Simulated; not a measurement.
# Stress against strain in Bi₂Te₃

```xyz
5
Lattice="2.1930 1.2661 10.1657 -2.1930 1.2661 10.1657 0.0000 -2.5323 10.1657" Properties=species:S:1:pos:R:3 pbc="T T T"
Bi    0.0000    0.0000   12.1988
Bi    0.0000    0.0000   18.2982
Te    0.0000    0.0000    0.0000
Te    0.0000    0.0000    6.3891
Te    0.0000    0.0000   24.1079
```

Atoms are numbered in the order listed.

The cell is COD entry 9011962, as deposited and not checked against the literature; nothing was relaxed.

No spin–orbit coupling, which matters for the heavy atoms here.

Computed with DFT, PBE, all-electron LAPW, scalar-relativistic.

The runs use a Γ-centred 7×7×7 k mesh, Fermi–Dirac smearing of 0.08 eV, basis error target 1 meV/atom, no spin polarisation.

The strain is applied along the Cartesian axes of the cell as listed (the other components stay zero). Fractional coordinates are held (clamped ions).

σ is the change of stress from the unstrained cell, whose pressure is 1.92 GPa (positive in compression); in σ tension is positive, so slopes are stress–strain coefficients at that pressure.

Only quantities that a quadratic follows smoothly over the whole series are listed; rougher ones are left out.

```
    εzz  σzz (GPa)  σxx (GPa)
-0.0300      -2.56      -1.53
-0.0200      -1.68      -0.99
 0.0000       0.00       0.00
 0.0100       0.80       0.44
 0.0200       1.57       0.86
 0.0300       2.32       1.25
```

Q: Fit the series and read off the stiffness at zero strain.

A: Least-squares fits y = p0 + p1 x + p2 x² to the rows give σzz (GPa): p1 = 81.3, p2 = -130; σxx (GPa): p1 = 46.3, p2 = -150. So C33 = 81 GPa and C13 = 46 GPa, for these axes.

Q: One run, at εzz = -0.0100, is withheld. Predict its row.

A: The fits give -0.83, -0.48; the run gave -0.83, -0.48.

Cost: 7 timed runs behind this (inputs of 5 atoms) took 53 s to 2 min of wall time each (median 95 s), on 2 threads of various AMD EPYC, Arm Neoverse and Intel Xeon processors. Launch command: `dft run input.yaml --threads 2 --pin off --max-ram 6144MiB --backend cpu --events-out ev --progress --plain --runs-dir out`. The hosts were shared, and the program was a development build.
